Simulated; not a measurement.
## Mg2Si (Fm-3m): phonons

Computed with r²SCAN, all-electron LAPW, scalar-relativistic; not a measurement.

The cell comes from a PAW relaxation under the same functional.

Command:

```sh
dft run input.yaml --threads 2 --pin off --max-ram 6144MiB --backend cpu --events-out ev --progress --plain --runs-dir out
```

Input:

```yaml
crystal:
  lattice:
    - [0.0, 3.16918242126, 3.16918242126]
    - [3.16918242126, 0.0, 3.16918242126]
    - [3.16918242126, 3.16918242126, 0.0]
  atoms:
    - { symbol: Mg, position: [0.25, 0.25, 0.25] }
    - { symbol: Mg, position: [0.75, 0.75, 0.75] }
    - { symbol: Si, position: [0.0, 0.0, 0.0] }
kpoints:
  mp_grid: { grid: [6, 6, 6] }
scf:
  occupations: { method: fixed }
hamiltonian:
  xc: r2scan
  pseudopotentials: { kind: all_electron, lapw: { basis_error: 0.001 } }
phonons:
  qmesh: [2, 2, 2]
  qpath:
    path:
      - [0.0, 0.0, 0.0]
      - [0.5, 0.0, 0.5]
      - [0.625, 0.25, 0.625]
      - [0.375, 0.375, 0.75]
      - [0.0, 0.0, 0.0]
      - [0.5, 0.5, 0.5]
      - [0.5, 0.25, 0.75]
      - [0.5, 0.0, 0.5]
    npoints: 6
  temperatures: { t_min: 0, t_max: 1000, t_step: 100 }
```

The program printed:

```
Warning: RAYON_NUM_THREADS=2 ignored (pool sized by the plan → 2); use --threads N
LAPW: plane waves up to 6.556 Å⁻¹, error target 1.0e-3 eV per atom; small_component_spin mean_spin; Mg in spheres of 1.373 Å, 10 of its electrons in bands, Dirac shells []; Si in spheres of 1.289 Å, 12 of its electrons in bands, ...
Engine: dft, aarch64-unknown-linux-gnu
Pseudopotentials: kind: all_electron
Pseudopotential: Mg, LAPW, valence charge 10, lapw/all_electron/scalar/gaussian/Mg, Koelling and Harmon's equation, gaussian nucleus
Pseudopotential: Si, LAPW, valence charge 12, lapw/all_electron/scalar/gaussian/Si, Koelling and Harmon's equation, gaussian nucleus
Functional definition: r2SCAN
  parameter k0 = 0.174
  parameter k1 = 0.065
  parameter a1 = 4.9479
  exchange = r2scan_x(k0 = k0, k1 = k1, a1 = a1)
  correlation = r2scan_c
davidson cushion auto → on  (no smearing: the cushion is to keep the highest requested band from converging to the state above it; pin scf.eigensolver.cushion to override)
Crystal: 6 atoms, lattice volume = 127.321 Å³
Basis set: ecut = 163.76905008253533 eV, 609 PW (Γ), FFT grids on a1, a2, −a1+a2+a3, exchange–correlation at level 3
[... 127 lines left out ...]
  largest component of a force at the reference: 3.9e-18 eV/Å
  ASR residual per site (eV/Å²): 3.36e-4 3.36e-4 4.35e-4
  Γ frequencies (cm⁻¹): 0.00 0.00 0.00 264.60 264.60 264.60 284.07 284.07 284.07
--- Phonons (by wavevector): 3 wavevectors in 2 supercells ---
  supercell 1 (2 cells, vectors [1, 0, 0], [0, 1, -1], [0, 0, 2] in multiples of the cell's): 2 displaced members by 0.01 Å; free energy -37608.841295 eV; taken off its force constants: by the sum rule 4.3e-4, by the ...
  symmetry images taken by strict's conditions (phonons.symmetry_images: auto; settled by no image being taken that strict refuses)
  supercell 2 (2 cells, vectors [1, 0, 0], [0, 1, 0], [0, 0, 2] in multiples of the cell's): 3 displaced members by 0.01 Å; free energy -37608.841295 eV; taken off its force constants: by the sum rule 3.2e-4, by the ...
  symmetry images taken by strict's conditions (phonons.symmetry_images: auto; settled by no image being taken that strict refuses)
  q = [0.0000, 0.0000, 0.0000] (star 1, supercell 1; hermiticity 1.63e-17, symmetrization 4.09e-5): -0.00 0.00 0.00 264.60 264.60 264.60 284.07 284.07 284.07
  q = [0.0000, 0.0000, -0.5000] (star 4, supercell 2; hermiticity 8.01e-17, symmetrization 8.94e-16): 124.76 124.76 212.74 228.67 228.67 287.31 287.31 291.93 296.76
  q = [0.0000, -0.5000, -0.5000] (star 3, supercell 1; hermiticity 6.23e-17, symmetrization 5.21e-16): 158.31 163.15 163.15 183.97 183.97 284.22 301.17 301.17 344.76
  joined force constants: q→R imaginary residual 3.08e-17
  density of states and harmonic sums: on the 18×18×18 q-mesh, interpolated from the force constants of a 2×2×2 supercell (no non-analytic term)
  largest difference from the sums on the solved wave vectors: F 6.19e-2 eV, S 9.42e-5 and C_V 3.23e-5 eV/K
```

The calculation finished and met its thresholds.

Zone-centre phonons:

Harmonic phonons of a crystal by Kohn-Sham DFT at the given cell, standard atomic masses, acoustic sum rule imposed; negative wavenumbers are unstable modes; optical zone-centre levels upwards with Mulliken labels, activity, and the element with most of the kinetic energy.

| Quantity | Value |
| --- | --- |
| Point group | m-3m |

| number | phonon wavenumber (cm⁻¹) | label | infrared | raman | lead element |
| --- | --- | --- | --- | --- | --- |
| 1 | 264.6 | T2g | no | yes | Mg |
| 2 | 284.1 | T1u | yes | no | Si |

### Harmonic thermodynamics

Sums over wave vectors interpolated from the q mesh.

- Zero point energy: 42.64 meV/atom

```csv
temperature (K),phonon heat capacity (k_B/atom),phonon entropy (k_B/atom),phonon free energy (meV/atom)
100,1.356,0.6656,40.98
200,2.38,1.991,29.39
300,2.697,3.027,7.56
400,2.823,3.823,-22.1
500,2.885,4.46,-57.88
600,2.919,4.989,-98.66
700,2.94,5.441,-143.6
800,2.954,5.835,-192.3
900,2.964,6.183,-244.1
1000,2.971,6.496,-298.7
```

Phonons on the q mesh:

One row a degenerate set, branches counted upwards.

* Unstable phonons: no

| point | q a (r.l.u.) | q b (r.l.u.) | q c (r.l.u.) | branch | phonon wavenumber (cm⁻¹) | degeneracy |
| --- | --- | --- | --- | --- | --- | --- |
| Gamma | 0 | 0 | 0 | 4 | 264.6 | 3 |
| Gamma | 0 | 0 | 0 | 7 | 284.1 | 3 |
| L | 0.5 | 0 | 0 | 1 | 124.8 | 2 |
| L | 0.5 | 0 | 0 | 3 | 212.7 | 1 |
| L | 0.5 | 0 | 0 | 4 | 228.7 | 2 |
| L | 0.5 | 0 | 0 | 6 | 287.3 | 2 |
| L | 0.5 | 0 | 0 | 8 | 291.9 | 1 |
| L | 0.5 | 0 | 0 | 9 | 296.8 | 1 |
| X | 0.5 | 0.5 | 0 | 1 | 158.3 | 1 |
| X | 0.5 | 0.5 | 0 | 2 | 163.2 | 2 |
| X | 0.5 | 0.5 | 0 | 4 | 184 | 2 |
| X | 0.5 | 0.5 | 0 | 6 | 284.2 | 1 |
| X | 0.5 | 0.5 | 0 | 7 | 301.2 | 2 |
| X | 0.5 | 0.5 | 0 | 9 | 344.8 | 1 |

Known limits: no LO-TO term at the zone centre; no LO-TO term in the interpolation; coarse q mesh.

It took 2.3 min on 2 threads of Arm Neoverse V1, with other jobs on the host, peak memory 0.56 GiB.
